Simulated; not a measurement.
Zr5Si6AsO24: frames of a relaxation, As_Zr, charge +1, atoms relaxed at the host's cell

Computed with a plane-wave PAW code (scalar-relativistic, PAW set soft_2): PBE, no spin polarisation, 420 eV cutoff, k-mesh 2×2×2.

Positions in Å and forces in eV/Å; free energies count from the last frame, uniform background for the charge.

```
36
Lattice="0.000 6.678 0.000 6.678 0.000 0.000 -3.339 -3.339 -9.035" Properties=species:S:1:pos:R:3:forces:R:3 pbc="T T T" step=1 dE=0.063eV
As    0.000    0.000    0.000    0.000    0.000    0.000
Zr    3.339    3.339   -3.011    0.000    0.000   -0.043
Zr    0.000    0.000   -6.025    0.000    0.000    0.043
Zr    0.000    3.339   -4.518    0.000    0.000    0.000
Zr    3.339    0.000   -7.520    0.000    0.000    0.354
Zr    3.339    0.000   -1.516    0.000    0.000   -0.354
Si    0.000    0.000   -3.001    0.000    0.000   -0.520
Si    3.339    3.339   -6.034    0.000    0.000    0.520
Si    0.000    0.000   -9.035    0.000    0.000    0.000
Si    3.339    0.000   -4.518    0.000    0.000    0.000
Si    0.000    3.339   -7.520    0.000    0.000    0.665
Si    0.000    3.339   -1.515    0.000    0.000   -0.665
O     3.339    2.103   -7.112    0.000    0.084   -0.479
O     3.339    2.116   -1.092    0.000   -0.112    0.037
O     0.000   -1.228   -4.092    0.000    0.040    0.096
O     4.568    0.000   -5.598   -0.021    0.000   -0.075
O     1.213    3.339   -8.646    0.378    0.000   -0.238
O     1.227    3.339   -2.594   -0.014    0.000    0.113
O     2.109    0.000   -5.598    0.021    0.000   -0.075
O    -1.213    3.339   -8.646   -0.378    0.000   -0.238
O     5.451    3.339   -2.594    0.014    0.000    0.113
O     0.000    1.228   -4.092    0.000   -0.040    0.096
O     3.339   -2.103   -7.112    0.000   -0.084   -0.479
O     3.339    4.561   -1.092    0.000    0.112    0.037
O     2.111    3.339   -4.944    0.040    0.000   -0.096
O    -1.223    0.000   -7.943   -0.112    0.000   -0.037
O     5.442    0.000   -1.923    0.084    0.000    0.479
O     3.339    1.230   -3.437    0.000   -0.021    0.075
O     0.000   -2.112   -6.441    0.000   -0.014   -0.113
O     0.000    4.552   -0.389    0.000    0.378    0.238
O     3.339   -1.230   -3.437    0.000    0.021    0.075
O     0.000    2.112   -6.441    0.000    0.014   -0.113
O     0.000    2.126   -0.389    0.000   -0.378    0.238
O     1.236    0.000   -1.923   -0.084    0.000    0.479
O     4.566    3.339   -4.944   -0.040    0.000   -0.096
O     1.223    0.000   -7.943    0.112    0.000   -0.037
```

```
36
Lattice="0.000 6.678 0.000 6.678 0.000 0.000 -3.339 -3.339 -9.035" Properties=species:S:1:pos:R:3:forces:R:3 pbc="T T T" step=2 dE=0.021eV
As    0.000    0.000    0.000    0.000    0.000    0.000
Zr    3.339    3.339   -3.017    0.000    0.000   -0.009
Zr    0.000    0.000   -6.018    0.000    0.000    0.009
Zr    0.000    3.339   -4.518    0.000    0.000    0.000
Zr    3.339    0.000   -7.510    0.000    0.000    0.046
Zr    3.339    0.000   -1.525    0.000    0.000   -0.046
Si    0.000    0.000   -2.986    0.000    0.000   -0.465
Si    3.339    3.339   -6.049    0.000    0.000    0.465
Si    0.000    0.000   -9.035    0.000    0.000    0.000
Si    3.339    0.000   -4.518    0.000    0.000    0.000
Si    0.000    3.339   -7.519    0.000    0.000    0.351
Si    0.000    3.339   -1.516    0.000    0.000   -0.351
O     3.339    2.110   -7.138    0.000    0.092   -0.268
O     3.339    2.114   -1.091    0.000   -0.041    0.010
O     0.000   -1.228   -4.076    0.000    0.006    0.005
O     4.568    0.000   -5.599   -0.027    0.000   -0.053
O     1.217    3.339   -8.649    0.184    0.000   -0.106
O     1.228    3.339   -2.592    0.034    0.000    0.034
O     2.109    0.000   -5.599    0.027    0.000   -0.053
O    -1.217    3.339   -8.649   -0.184    0.000   -0.106
O     5.449    3.339   -2.592   -0.034    0.000    0.034
O     0.000    1.228   -4.076    0.000   -0.006    0.005
O     3.339   -2.110   -7.138    0.000   -0.092   -0.268
O     3.339    4.564   -1.091    0.000    0.041    0.010
O     2.111    3.339   -4.959    0.006    0.000   -0.005
O    -1.225    0.000   -7.944   -0.041    0.000   -0.010
O     5.449    0.000   -1.897    0.092    0.000    0.268
O     3.339    1.229   -3.436    0.000   -0.027    0.053
O     0.000   -2.111   -6.443    0.000    0.034   -0.034
O     0.000    4.556   -0.387    0.000    0.184    0.106
O     3.339   -1.229   -3.436    0.000    0.027    0.053
O     0.000    2.111   -6.443    0.000   -0.034   -0.034
O     0.000    2.122   -0.387    0.000   -0.184    0.106
O     1.229    0.000   -1.897   -0.092    0.000    0.268
O     4.567    3.339   -4.959   -0.006    0.000   -0.005
O     1.225    0.000   -7.944    0.041    0.000   -0.010
```

```
36
Lattice="0.000 6.678 0.000 6.678 0.000 0.000 -3.339 -3.339 -9.035" Properties=species:S:1:pos:R:3:forces:R:3 pbc="T T T" step=5 dE=0.000eV
As    0.000    0.000    0.000    0.000    0.000    0.000
Zr    3.339    3.339   -3.015    0.000    0.000    0.000
Zr    0.000    0.000   -6.020    0.000    0.000    0.000
Zr    0.000    3.339   -4.518    0.000    0.000    0.000
Zr    3.339    0.000   -7.518    0.000    0.000    0.010
Zr    3.339    0.000   -1.518    0.000    0.000   -0.010
Si    0.000    0.000   -2.989    0.000    0.000    0.000
Si    3.339    3.339   -6.046    0.000    0.000    0.000
Si    0.000    0.000   -9.035    0.000    0.000    0.000
Si    3.339    0.000   -4.518    0.000    0.000    0.000
Si    0.000    3.339   -7.511    0.000    0.000   -0.010
Si    0.000    3.339   -1.524    0.000    0.000    0.010
O     3.339    2.123   -7.162    0.000    0.001    0.002
O     3.339    2.113   -1.090    0.000   -0.005    0.001
O     0.000   -1.228   -4.075    0.000    0.005    0.001
O     4.565    0.000   -5.604   -0.001    0.000   -0.005
O     1.220    3.339   -8.645    0.012    0.000   -0.008
O     1.231    3.339   -2.594    0.002    0.000   -0.005
O     2.112    0.000   -5.604    0.001    0.000   -0.005
O    -1.220    3.339   -8.645   -0.012    0.000   -0.008
O     5.447    3.339   -2.594   -0.002    0.000   -0.005
O     0.000    1.228   -4.075    0.000   -0.005    0.001
O     3.339   -2.123   -7.162    0.000   -0.001    0.002
O     3.339    4.564   -1.090    0.000    0.005    0.001
O     2.111    3.339   -4.960    0.005    0.000   -0.001
O    -1.226    0.000   -7.945   -0.005    0.000   -0.001
O     5.462    0.000   -1.873    0.001    0.000   -0.002
O     3.339    1.226   -3.431    0.000   -0.001    0.005
O     0.000   -2.108   -6.441    0.000    0.002    0.005
O     0.000    4.559   -0.390    0.000    0.012    0.008
O     3.339   -1.226   -3.431    0.000    0.001    0.005
O     0.000    2.108   -6.441    0.000   -0.002    0.005
O     0.000    2.119   -0.390    0.000   -0.012    0.008
O     1.216    0.000   -1.873   -0.001    0.000   -0.002
O     4.567    3.339   -4.960   -0.005    0.000   -0.001
O     1.226    0.000   -7.945    0.005    0.000   -0.001
```

Caveats: a carrier lies in a band of the host or at its edge, so the energy may hold band filling.

Run times: 5 timed runs behind this took 3.2 to 74 s of wall time each (median 21 s), on 8 threads of Arm Neoverse V1. Of these: PBE single point (36 atoms), 3.2 s; PBE relaxation (36 atoms), 21 s; PBE cell relaxation (12 atoms), 22 s; PBE phonon run, 74 s. Launch command: `dft run input.yaml --threads 8 --pin off --max-ram 16384MiB --backend cpu --events-out ev --progress --plain --runs-dir out`. This isn't a like-for-like benchmark. The machines were shared, so the times are rough. The program was a development build.
